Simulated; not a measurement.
**In: the effect of functional**

Crystal: In.

```
In
1.0
    -1.64686    1.64686    2.50625
     1.64686   -1.64686    2.50625
     1.64686    1.64686   -2.50625
In
1
Cartesian
  0.0000 0.0000 0.0000
```

The cell isn't the ideal one: volume scaled by 1.04.

Alike in all runs:

| Quantity | Value |
| --- | --- |
| Program | unnamed code |
| Task | single point |
| Potentials or basis | all-electron LAPW, scalar-relativistic |
| Cutoff | 173 eV (chosen from the basis error) |
| Basis error allowed | 0.001 eV/atom |
| k mesh | 11 × 11 × 11 |
| Occupations | fermi-dirac, width 0.05 eV |
| Spin | no spin polarisation |

| functional | pressure (GPa) |
| --- | --- |
| LDA | -3.8 |
| PBEsol | -2.3 |
| r2SCAN | ? |

What does the run with functional r2SCAN give?

Pressure -1.3 GPa.

Run times: 3 timed runs behind this needed 6 to 7.4 s of wall time each, on one thread of Intel Xeon Platinum 8488C (Sapphire Rapids). The hosts were shared, so the times are rough. The program was a development build.
